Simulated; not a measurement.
**TiAu under changes of volume**

One of the cells (16.840 Å³/atom); the others are scaled copies at fixed shape and fractional positions:

```
Au Ti
1.0
     3.32226    0.00000    0.00000
     0.00000    3.32226    0.00000
     0.00000    0.00000    6.10292
Au Ti
2 2
Cartesian
  1.6611 0.0000 3.9038
  0.0000 1.6611 2.1992
  1.6611 0.0000 0.8270
  0.0000 1.6611 5.2760
```

Measurements of this composition are mostly on another form, of space group No. 51.

```yaml
Program: an electronic-structure code
Functional: PBE
Potentials_or_basis: built-in PAW
Cutoff: "420 eV (not typed: the program's choice for these potentials)"
k_mesh: 8 × 8 × 5
Occupations: fermi-dirac, width 0.05 eV
Spin: no spin polarisation
```

| volume (Å³/atom) | energy over the lowest point (meV/atom) | pressure (GPa) | largest force (eV/Å) |
| --- | --- | --- | --- |
| 15.830 | ? | ? | ? |
| 16.167 | 29.37 | 10.0 | 0.235 |
| 16.503 | 12.39 | 6.2 | 0.173 |
| 16.840 | 2.87 | 2.9 | 0.118 |
| 17.177 | 0.00 | -0.1 | 0.071 |
| 17.514 | 3.05 | -2.7 | 0.079 |
| 17.851 | 11.37 | -5.1 | 0.105 |

Problem. What does the run at 15.830 Å³/atom give?

Solution. Energy over the lowest point 54.71 meV/atom; pressure 14.2 GPa; largest force 0.306 eV/Å.

Worked out: A Birch-Murnaghan fit of order 3 (a polynomial in V^(-2/3)) to the other rows has its minimum at 17.16 Å³/atom with B0 = V·E''(V) = 144 GPa and B' = 5.0 at fixed shape and positions, which overstates the stiffness. It gives 54.83 meV/atom at 15.830 Å³/atom, against the run's 54.71, and -dE/dV = 14.3 GPa, against 14.2.

Energies are extrapolated to zero smearing.

Time and hardware: 7 timed runs behind this (PBE single point; inputs of 4 atoms) took 2.6 to 3.8 s of wall time each (median 2.8 s), on 2 threads of Arm Neoverse V1. Launch command: `dft run input.yaml --threads 2 --pin off --max-ram 5120MiB --backend cpu --events-out ev --progress --plain --runs-dir out`. The hosts were shared, and the program was a development build.
